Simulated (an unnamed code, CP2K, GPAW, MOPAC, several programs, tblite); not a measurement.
## Many methods on one cell: InGaCu2Te4 (I-4)

InGaCu2Te4 (I-4) from a database of computed structures, relaxed with r2SCAN in the unnamed code, was computed with several methods. It is tetragonal, I-4 (No. 82); conventional cell a = 6.131 Å, c = 12.269 Å, 28.82 Å³ an atom. In has 4 Te at 2.81 Å; Ga has 4 Te at 2.66 Å; Cu has 4 Te at 2.59 Å; Cu has 4 Te at 2.57 Å; Te has 2 Cu at 2.57–2.59 Å and 1 Ga at 2.66 Å and 1 In at 2.81 Å. Spin-unpolarised throughout; all numbers are computed.

```yaml
crystal:
  lattice:
    - [-3.06539, 3.06539, 6.13467]
    - [3.06539, -3.06539, 6.13467]
    - [3.06539, 3.06539, -6.13467]
  atoms:
    - { symbol: In, position: [0.50000, 0.50000, 0.00000] }
    - { symbol: Ga, position: [0.75000, 0.25000, 0.50000] }
    - { symbol: Cu, position: [0.25000, 0.75000, 0.50000] }
    - { symbol: Cu, position: [0.00000, 0.00000, 0.00000] }
    - { symbol: Te, position: [0.63237, 0.64228, 0.53441] }
    - { symbol: Te, position: [0.10787, 0.09797, 0.46559] }
    - { symbol: Te, position: [0.90203, 0.36763, 0.00991] }
    - { symbol: Te, position: [0.35772, 0.89213, 0.99009] }
```

Gaps and times are for a single point on this cell; volume and bulk modulus come from each method's own relaxation or energy curve at fixed shape, which is too stiff where a cell has free coordinates or axes. Times are rough, from shared hosts (Arm Neoverse V2), and each method has its own mesh and cell size. A double dagger marks a value from a curve with shape and coordinates held. PM6 (MOPAC): levels, charges or heat of formation failed a check of plausibility, so no values are given. PM6 (MOPAC), PM7 (MOPAC), GFN2-xTB (tblite) treat a cluster of cells at its zone centre, which samples few k points: where these miss a band edge, the gap comes out too large for that reason alone. Gaps from k meshes are read at a limited set of points (mesh, symmetry points, PBE's band edges), so each method's own least gap may be somewhat smaller. xTB and the PM methods were fitted mostly to molecules, and can miss a solid's gap by electronvolts. Minimal bases can be far off for gaps. GLLB-SC's gap includes the derivative discontinuity. d marks a direct gap, i an indirect one (no mark: not told apart), a dash a value that wasn't computed or didn't pass its checks.

```tsv
method	kind	gap (eV)	own volume (Å³/atom)	bulk modulus (GPa)	atoms computed	processor time
PM7 (MOPAC)	semi-empirical	8.93	31.15‡	145‡	64	
GFN2-xTB (tblite)	tight binding	1.44	30.84‡	46‡	64	
light PBE (260 eV, its own mesh)	light plane-wave	0.28 d	–	–	8	9.3 s
PM6 (MOPAC)	semi-empirical	–	–	–	64	
PBE/SZV (CP2K)	small basis	0.03 d	–	–	8	
PBE	semilocal	0.22 d	29.75	45‡	8	100 s
PBE/DZVP (CP2K)	small basis	0.22 d	30.36‡	42‡	8	
GLLB-SC (GPAW)	model potential	0.80	–	–	8	
r2SCAN	semilocal	0.59 d	28.82	52‡	8	3.4 min
```

Against r2SCAN (0.59 eV) the nearest gap at the points sampled is that of GLLB-SC (GPAW) (+0.21 eV) and the farthest that of PM7 (MOPAC) (+8.34 eV). r2SCAN is only a yardstick of convenience: semilocal gaps usually lie below measured ones, which GLLB-SC and hybrids aim to mend.

Volumes against r2SCAN's: PBE +3.2 %.

Runs without a result: GFN1-xTB (tblite) (single point).

Spin-orbit coupling is left out, which matters wherever the heavy atoms make up the band edges.
